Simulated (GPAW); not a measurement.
Runs of GPAW 26.7.0 on ScAs. It takes space group Fm-3m (No. 225, cubic). Conventional cell: a = 5.464 Å, b = 5.464 Å, c = 5.464 Å, α = 90.00°, β = 90.00°, γ = 90.00°. As (site symmetry m-3m) is surrounded by 6 Sc at 2.73 Å. Sc (site symmetry m-3m) is surrounded by 6 As at 2.73 Å. 

```tsv
task	level	potentials or basis	spin	cell	k mesh	smearing	optimizer	fmax	max steps	target pressure	convergence	gap on the mesh (eV)	pressure (GPa)
single point	PBE	GPAW PAW data sets (gpaw-data 1.2.1), pw	off	as given	8 × 8 × 8	gaussian 0.015 eV	-	-	-	-	-	none	0.9
single point	PBE	GPAW PAW data sets (gpaw-data 1.2.1), pw	off	as given	8 × 8 × 8	gaussian 0.025 eV	-	-	-	-	-	none	0.9
relaxation of cell and atoms	PBE	GPAW PAW data sets (gpaw-data 1.2.1), pw	off	relaxed to 20 GPa	8 × 8 × 8	fermi-dirac 0.05 eV	BFGS	0.05 eV/Å	100	20 GPa	density=1e-05 forces=0.0001	none	19.9
band structure	PBE	GPAW PAW data sets (gpaw-data 1.2.1), pw	off	as given	8 × 8 × 8	fermi-dirac 0.05 eV	-	-	-	-	-	-	0.9
single point	PBE	GPAW PAW data sets (gpaw-data 1.2.1), pw	off	as given	8 × 8 × 8	gaussian 0.021 eV	-	-	-	-	-	none	0.9
band structure	r2SCAN	GPAW PAW data sets (gpaw-data 1.2.1), pw	SOC, no magnetisation	as given	6 × 6 × 6	fermi-dirac 0.05 eV	-	-	-	-	-	-	(a)
relaxation of cell and atoms	PBE+D3(BJ)	GPAW PAW data sets (gpaw-data 1.2.1), pw	off	relaxed	8 × 8 × 8	fermi-dirac 0.05 eV	BFGS	0.05 eV/Å	40	-	density=1e-05 forces=0.0001	none	0.1
relaxation of cell and atoms	PBEsol	PAW data sets generated in the run's folder for this functional, pw	off	relaxed to 10 GPa	8 × 8 × 8	fermi-dirac 0.05 eV	LBFGS	0.05 eV/Å	100	10 GPa	density=1e-05 forces=0.0001	none	9.9
single point	PBE	GPAW PAW data sets (gpaw-data 1.2.1), pw	off	as given	8 × 8 × 8	gaussian 0.027 eV	-	-	-	-	-	none	0.9
single point	PBE	GPAW PAW data sets (gpaw-data 1.2.1), pw	off	as given	8 × 8 × 8	gaussian 0.023 eV	-	-	-	-	-	none	0.9
band structure	PBEsol	PAW data sets generated in the run's folder for this functional, pw	SOC, no magnetisation	as given	6 × 6 × 6	fermi-dirac 0.05 eV	-	-	-	-	-	-	-2.4
relaxation of cell and atoms	LDA	the program's PAW data sets (release 1.2.1) made for this functional, pw	off	relaxed to 1 GPa	8 × 8 × 8	fermi-dirac 0.05 eV	LBFGS	0.05 eV/Å	40	1 GPa	density=1e-05 forces=0.0001	none	1.4
```

Alike in all rows: cutoff (eV) 600.

Problem. Fill in the values left out.

Solution. (a) 0.8.

Caveats: the real-space grid changes only in steps as the cell moves (some runs); spin-orbit coupling was added after a scalar SCF, so levels and gaps hold it while energy, forces, pressure and moments don't (some runs); this program's spin-orbit splittings come out too wide for heavy elements (some runs); the PAW data sets were made with another functional, which shifts forces and pressure a little (some runs); pairwise dispersion overbinds metals, which lowers pressure and volume (some runs).

A k mesh can miss the band edges, and rows without SOC leave out spin-orbit coupling on As.

A gap of «none» marks a metal or a gap under the smearing width.

Timing: 12 timed runs behind this (inputs of 2 atoms) took 14 s to 2.2 min of wall time each (median 38 s), on one thread of Arm Neoverse V2. Among them: PBE single point (5 runs), 14 to 15 s each; PBE+D3(BJ) cell relaxation, 37 s; PBE band structure, 42 s; PBEsol band structure, 47 s; PBEsol cell relaxation, 53 s; r2SCAN band structure, 2.2 min. This isn't a like-for-like benchmark. The hosts were shared, so the times are rough.
